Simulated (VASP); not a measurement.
HfPbO3:

```
Pb Hf O
1.0
     4.15548    0.00000    0.00000
     0.00000    4.15548    0.00000
     0.00000    0.00000    4.15548
Pb Hf O
1 1 3
Direct
  0.00000 0.00000 0.00000
  0.50000 0.50000 0.50000
  0.50000 0.50000 0.00000
  0.50000 0.00000 0.50000
  0.00000 0.50000 0.50000
```

The cell comes from a database or a generator and needn't be the stable form of this composition.

| Item | Value |
| --- | --- |
| Program | VASP 6.6.1 |
| Task | relaxation of cell and atoms |
| Functional | r2SCAN |
| Potentials or basis | VASP PAW PBE potentials, release 64 (Pb_d, Hf_pv, O) |
| Cutoff | 600 eV |
| k mesh | 6 × 6 × 6 |
| Occupations | gaussian, width 0.02 eV |
| Spin | no spin polarisation |

At the start: pressure -4.8 GPa; volume 14.35 Å³/atom.

Problem. How do energy, volume and symmetry change on relaxing?

Solution. Over 3 steps the energy falls by 6.1 meV/atom and the volume is 13.96 Å³/atom (-2.7 %); space group Pm-3m (No. 221, to 0.05 Å).

The path:
```csv
step,energy change (eV),largest force (eV/Å),pressure (GPa),volume (Å³)
1,0.0000,0.0000,-4.80,71.76
2,0.0201,0.0000,7.02,67.39
3,-0.0303,0.0000,0.02,69.79
```

Final structure:
```
Pb Hf O
1.0
     4.11725    0.00000    0.00000
     0.00000    4.11725    0.00000
     0.00000    0.00000    4.11725
Pb Hf O
1 1 3
Direct
  0.00000 0.00000 0.00000
  0.50000 0.50000 0.50000
  0.50000 0.50000 0.00000
  0.50000 0.00000 0.50000
  0.00000 0.50000 0.50000
```

Caveat: the PAW data sets were made with another functional, which shifts forces and pressure a little.

Timing: the r2SCAN cell relaxation behind this (5 atoms in its input) took 7 min of wall time on 2 MPI ranks of Intel Xeon Platinum 8259CL (Skylake/Cascade Lake). Command: `mpirun -np 2 vasp_std > vasp.out`. The host was shared with other jobs.
